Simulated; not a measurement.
## NaTl: 15 steps of 3.0 fs from 800 K

The calculation used DFT, PBE, all-electron LAPW, scalar-relativistic.

Command: `dft run input.yaml --threads 2 --pin off --max-ram 6144MiB --backend cpu --events-out ev --progress --plain --runs-dir out` The run took 9.6 min on 2 threads of Intel(R) Xeon(R) Platinum 8124M CPU @ 3.00GHz (Skylake/Cascade Lake), with other jobs on the host, peak memory 0.78 GiB.

```yaml
crystal:
  lattice:
    - [0.0, 3.731, 3.731]
    - [3.731, 0.0, 3.731]
    - [3.731, 3.731, 0.0]
  atoms:
    - { symbol: Na, position: [0.75, 0.75, 0.75] }
    - { symbol: Na, position: [0.5, 0.5, 0.5] }
    - { symbol: Tl, position: [0.0, 0.0, 0.0] }
    - { symbol: Tl, position: [0.25, 0.25, 0.25] }
kpoints:
  mp_grid: { grid: [5, 5, 5] }
scf:
  occupations: { method: fermi_dirac, width: 0.08 }
hamiltonian:
  xc: pbe
  pseudopotentials: { kind: all_electron, lapw: { basis_error: 0.001 } }
output:
  forces: true
  stress: true
md:
  timestep: 3.0
  n_steps: 15
  ensemble: nve
  temperature: 800
  initial_velocities: maxwell_boltzmann
  seed: 752971
```

Spin–orbit coupling is left out, though it moves levels of the heavy atoms by tenths of an eV or more.

The cell comes from COD entry 1522845, which wasn't checked; take it as a given geometry.

Each frame lists Cartesian positions (Å) and forces (eV/Å). Free energies count from the first step, -1110392.9758 eV.

Step 0 (t = 0.0 fs): E = 0.0 meV, T = 800 K, conserved energy 0.0 meV

```
Na    5.5965    5.5965    5.5965     0.000   0.000   0.000
Na    3.7310    3.7310    3.7310     0.000   0.000   0.000
Tl    0.0000    0.0000    0.0000     0.000   0.000   0.000
Tl    1.8655    1.8655    1.8655     0.000   0.000   0.000
```

Step 1 (t = 3.0 fs): E = +1.1 meV, T = 797 K, conserved energy 0.0 meV

```
Na    5.5870    5.6040    5.6046     0.022  -0.007  -0.017
Na    3.7563    3.7464    3.7218    -0.041  -0.019   0.019
Tl   -0.0085   -0.0035    0.0003     0.022   0.017   0.005
Tl    1.8723    1.8664    1.8654    -0.004   0.009  -0.007
```

Step 2 (t = 6.0 fs): E = +4.3 meV, T = 789 K, conserved energy 0.0 meV

```
Na    5.5776    5.6115    5.6127     0.044  -0.015  -0.034
Na    3.7814    3.7617    3.7126    -0.081  -0.038   0.039
Tl   -0.0171   -0.0070    0.0005     0.045   0.035   0.009
Tl    1.8790    1.8674    1.8652    -0.008   0.018  -0.014
```

Step 3 (t = 9.0 fs): E = +9.7 meV, T = 775 K, conserved energy 0.0 meV

```
Na    5.5684    5.6189    5.6207     0.064  -0.024  -0.050
Na    3.8062    3.7768    3.7035    -0.122  -0.056   0.059
Tl   -0.0256   -0.0105    0.0008     0.069   0.052   0.013
Tl    1.8858    1.8683    1.8651    -0.012   0.028  -0.022
```

Step 4 (t = 12.0 fs): E = +17.0 meV, T = 756 K, conserved energy 0.0 meV

```
Na    5.5593    5.6262    5.6284     0.083  -0.035  -0.065
Na    3.8305    3.7918    3.6947    -0.162  -0.073   0.079
Tl   -0.0340   -0.0140    0.0010     0.094   0.069   0.017
Tl    1.8925    1.8693    1.8650    -0.015   0.038  -0.031
```

Step 5 (t = 15.0 fs): E = +26.2 meV, T = 733 K, conserved energy 0.0 meV

```
Na    5.5507    5.6334    5.6359     0.101  -0.047  -0.079
Na    3.8542    3.8064    3.6862    -0.203  -0.089   0.100
Tl   -0.0425   -0.0174    0.0013     0.120   0.086   0.020
Tl    1.8993    1.8703    1.8648    -0.019   0.050  -0.041
```

Step 6 (t = 18.0 fs): E = +37.0 meV, T = 705 K, conserved energy 0.0 meV

```
Na    5.5424    5.6404    5.6431     0.118  -0.059  -0.092
Na    3.8772    3.8208    3.6781    -0.242  -0.104   0.120
Tl   -0.0508   -0.0208    0.0016     0.147   0.102   0.023
Tl    1.9060    1.8713    1.8646    -0.023   0.061  -0.051
```

Step 7 (t = 21.0 fs):

```
Na    5.5345    5.6472    5.6500
Na    3.8992    3.8347    3.6704
Tl   -0.0592   -0.0242    0.0019
Tl    1.9127    1.8723    1.8644
```

Step 8 (t = 24.0 fs): E = +62.5 meV, T = 639 K, conserved energy +0.1 meV

```
Na    5.5271    5.6537    5.6565     0.146  -0.085  -0.116
Na    3.9202    3.8482    3.6633    -0.318  -0.134   0.159
Tl   -0.0674   -0.0275    0.0022     0.204   0.134   0.028
Tl    1.9194    1.8734    1.8642    -0.031   0.085  -0.071
```

Step 9 (t = 27.0 fs): E = +76.8 meV, T = 602 K, conserved energy +0.1 meV

```
Na    5.5203    5.6599    5.6625     0.157  -0.099  -0.126
Na    3.9400    3.8612    3.6567    -0.354  -0.147   0.177
Tl   -0.0756   -0.0308    0.0025     0.234   0.149   0.029
Tl    1.9261    1.8745    1.8639    -0.036   0.097  -0.080
```

Step 10 (t = 30.0 fs): E = +91.6 meV, T = 564 K, conserved energy +0.1 meV

```
Na    5.5141    5.6658    5.6681     0.167  -0.112  -0.135
Na    3.9584    3.8736    3.6509    -0.388  -0.160   0.194
Tl   -0.0836   -0.0340    0.0028     0.263   0.165   0.030
Tl    1.9328    1.8756    1.8637    -0.042   0.107  -0.089
```

Step 11 (t = 33.0 fs): E = +106.7 meV, T = 526 K, conserved energy +0.1 meV

```
Na    5.5085    5.6712    5.6731     0.174  -0.124  -0.143
Na    3.9754    3.8854    3.6457    -0.420  -0.172   0.209
Tl   -0.0916   -0.0371    0.0031     0.294   0.180   0.030
Tl    1.9395    1.8768    1.8633    -0.048   0.117  -0.097
```

Step 12 (t = 36.0 fs): E = +121.5 meV, T = 487 K, conserved energy +0.2 meV

```
Na    5.5036    5.6761    5.6776     0.180  -0.136  -0.150
Na    3.9908    3.8966    3.6414    -0.449  -0.184   0.223
Tl   -0.0994   -0.0401    0.0035     0.324   0.195   0.030
Tl    1.9461    1.8780    1.8630    -0.055   0.125  -0.103
```

Step 13 (t = 39.0 fs): E = +136.0 meV, T = 450 K, conserved energy +0.2 meV

```
Na    5.4994    5.6805    5.6816     0.185  -0.146  -0.156
Na    4.0045    3.9070    3.6378    -0.475  -0.195   0.234
Tl   -0.1071   -0.0431    0.0039     0.354   0.209   0.029
Tl    1.9527    1.8793    1.8626    -0.064   0.131  -0.107
```

Step 14 (t = 42.0 fs): E = +149.8 meV, T = 414 K, conserved energy +0.2 meV

```
Na    5.4958    5.6844    5.6849     0.188  -0.155  -0.161
Na    4.0164    3.9168    3.6352    -0.497  -0.204   0.242
Tl   -0.1146   -0.0460    0.0042     0.384   0.224   0.027
Tl    1.9593    1.8807    1.8621    -0.075   0.136  -0.109
```

Step 15 (t = 45.0 fs): E = +162.5 meV, T = 382 K, conserved energy +0.2 meV

```
Na    5.4930    5.6877    5.6877     0.189  -0.163  -0.164
Na    4.0264    3.9257    3.6335    -0.515  -0.213   0.248
Tl   -0.1220   -0.0487    0.0046     0.414   0.239   0.025
Tl    1.9659    1.8821    1.8616    -0.087   0.137  -0.108
```

Q: Give the energy and forces of step 7.

A: E = +49.2 meV, T = 674 K, conserved energy +0.1 meV
```
Na    5.5345    5.6472    5.6500     0.132  -0.072  -0.104
Na    3.8992    3.8347    3.6704    -0.281  -0.119   0.140
Tl   -0.0592   -0.0242    0.0019     0.175   0.118   0.026
Tl    1.9127    1.8723    1.8644    -0.027   0.073  -0.061
```

Q: What is the mean temperature over the last 8 frames?

A: 508 K; so short a run of so small a cell isn't equilibrated.
